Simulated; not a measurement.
**CaO2: the band gap up the ladder of functionals**

One table from this session's results is given with a row withheld; the runs are named, their logs left out.

The runs shown are made with an electronic-structure code. PAW datasets, plane waves. (Simulation; spin polarisation is off.)

### The cell

The cell was relaxed beforehand with r2SCAN.

It is tetragonal, I4/mmm (No. 139); a = 3.268 Å, c = 6.734 Å in the conventional setting, 11.99 Å³ an atom. Ca has 10 O at 2.43–2.62 Å; O has 1 O at 1.49 Å.

Coordinates:

Space group I4/mmm (No. 139). a = 3.268 Å, b = 3.268 Å, c = 6.734 Å, α = 90.00°, β = 90.00°, γ = 90.00°
```tsv
atom	site	symmetry	x	y	z
Ca	2b	4/mmm	0.5000	0.5000	0.0000
O	4e	4mm	0.5000	0.5000	0.3890
```

Set-up of the first run:

File input.yaml:

```yaml
crystal:
  lattice:
    - [-1.6342331397, 1.6342331397, 3.3668829374]
    - [1.6342331397, -1.6342331397, 3.3668829374]
    - [1.6342331397, 1.6342331397, -3.3668829374]
  atoms:
    - { symbol: Ca, position: [0.5, 0.5, 0.0] }
    - { symbol: O, position: [0.8889942305, 0.8889942305, 0.0] }
    - { symbol: O, position: [0.1110057695, 0.1110057695, 0.0] }
kpoints:
  mp_grid: { grid: [10, 10, 10] }
  band_path:
    path:
      - [[0.0, 0.0, 0.0], [-9.58949361762e-18, 9.58949361762e-18, 0.5], [0.25, 0.25, 0.25], [4.134820383312e-18, 0.5, -4.134820383312e-18], [0.0, 0.0, 0.0], [0.5, 0.5, -0.5], [0.3088995533358, 0.6911004466642, -0.3088995533358]]
      - [[-0.3088995533358, 0.3088995533358, 0.3088995533358], [0.0, 0.0, 0.0]]
      - [[-9.58949361762e-18, 9.58949361762e-18, 0.5], [-0.1177991066715, 0.1177991066715, 0.5]]
      - [[0.5, 0.5, -0.1177991066715], [0.5, 0.5, -0.5]]
    npoints: 10
hamiltonian:
  xc: pbe
scf:
  occupations: { method: fermi_dirac, width: 0.02 }
  n_extra_bands: 4
output:
  forces: true
  stress: true
  eigenvalues: true
```

Launch:

```sh
$ dft run input.yaml --threads 2 --pin off --max-ram 2211MiB --backend cpu --events-out ev --progress --plain --runs-dir out
```

Steps of the session up to this table: PBE band path; r2SCAN; HSE06 at the same geometry; PBE0 at the same geometry; Single point with LDA; One-shot GW from PBE; Quasiparticle levels, G0W0@PBE; Single point with DDH-PBE0; Single point with r2SCAN0; LC-ωPBE.

One table of the session follows, with a row left open; its other results are not shown here.

| level | gap (eV) |
| --- | --- |
| PBE | 3.01 |
| r2SCAN | 3.62 |
| HSE06 | 5.04 |
| PBE0 | 5.81 |
| LDA | 2.81 |
| G0W0@PBE (107 empty bands) | 5.69 |
| G0W0@PBE (266 empty bands) | ? |
| DDH-PBE0 | 6.26 |
| r2SCAN0 | 6.18 |
| LC-ωPBE | 10.79 |

Q: Estimate the row for G0W0@PBE (266 empty bands) from the others.

The run gave: gap (eV): 5.76. In the column «gap (eV)» it lies between G0W0@PBE (107 empty bands) (5.69) and PBE0 (5.81).

Meshes: PBE 10×10×10, r2SCAN 10×10×10, HSE06 8×8×8, PBE0 8×8×8, LDA 10×10×10, DDH-PBE0 8×8×8, r2SCAN0 8×8×8, LC-ωPBE 8×8×8.

Against G0W0@PBE, PBE is short by 2.75 eV, at 52 % of it, and r2SCAN 63 %. PBE0 lies 0.77 eV above HSE06, which differs from it by screening the long-range exchange. G0W0 here is at a finite number of bands, screening cutoff and k mesh, not at the basis limit.

Caveats from the session: Warnings in the runs' records: stress exchange threshold loose, stress scf threshold loose.

Run times: 10 timed runs behind this (inputs of 3 atoms) took 1.6 s to 9.5 min of wall time each (median 80 s), on 2 threads of Arm Neoverse V2. Of these: LDA single point, 1.6 s; PBE band structure, 1.9 s; r2SCAN single point, 3.8 s; HSE06 single point, 81 s; PBE0 single point, 84 s; r2SCAN0 single point, 2.5 min. Each time covers all that its run computed. The hosts were shared, and the program was a development build.
